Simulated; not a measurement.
# Cost of a DFT run on GaPO₄

```yaml
crystal:
  lattice:
    - [4.873, 0.0, 0.0]
    - [-2.4365, 4.2201417926, 0.0]
    - [0.0, 0.0, 11.032]
  atoms:
    - { symbol: Ga, position: [0.456, 0.0, 0.3333333333] }
    - { symbol: Ga, position: [0.0, 0.456, 0.6666666667] }
    - { symbol: Ga, position: [0.544, 0.544, 0.0] }
    - { symbol: P, position: [0.4558, 0.0, 0.8333333333] }
    - { symbol: P, position: [0.0, 0.4558, 0.1666666667] }
    - { symbol: P, position: [0.5442, 0.5442, 0.5] }
    - { symbol: O, position: [0.4067, 0.3186, 0.3921] }
    - { symbol: O, position: [0.6814, 0.0881, 0.7254333333] }
    - { symbol: O, position: [0.9119, 0.5933, 0.0587666667] }
    - { symbol: O, position: [0.3186, 0.4067, 0.6079] }
    - { symbol: O, position: [0.0881, 0.6814, 0.2745666667] }
    - { symbol: O, position: [0.5933, 0.9119, 0.9412333333] }
    - { symbol: O, position: [0.4087, 0.2738, 0.8719] }
    - { symbol: O, position: [0.7262, 0.1349, 0.2052333333] }
    - { symbol: O, position: [0.8651, 0.5913, 0.5385666667] }
    - { symbol: O, position: [0.2738, 0.4087, 0.1281] }
    - { symbol: O, position: [0.1349, 0.7262, 0.7947666667] }
    - { symbol: O, position: [0.5913, 0.8651, 0.4614333333] }
kpoints:
  mp_grid: { grid: [5, 5, 2] }
scf:
  occupations: { method: fermi_dirac, width: 0.02 }
hamiltonian:
  xc: pbe
  pseudopotentials: { kind: paw }
output:
  forces: true
  stress: true
  populations: true
  efg:
    quadrupole_moments_barn: { Ga: 0.107, O: -0.02558 }
    contact_densities: true
  write_density: true
  write_potential: true
  elf: true
  volumetric_format: npy
relax:
  f_tol: 0.02
  max_steps: 60
```

```sh
dft run input.yaml --threads 1 --pin off --max-ram 2560MiB --backend cpu --events-out ev --progress --plain --runs-dir out
```

It runs on 1 thread of Intel Xeon Platinum 8488C (Sapphire Rapids) (x86_64; 48 cores open to the job, memory cap 2.5 GiB, no GPU), a shared host with a load of 0.7 a core.

Task: Estimate the wall time and the peak memory.

Result: About 1.8 min of wall time (1.8 min of CPU time) and 0.59 GiB. The run holds 126 valence electrons in 81 bands, about 4459 plane waves a k-point and 10 irreducible k-points, and took 30 SCF iterations, over 6 ionic steps. Times on a shared host vary by tens of per cent.
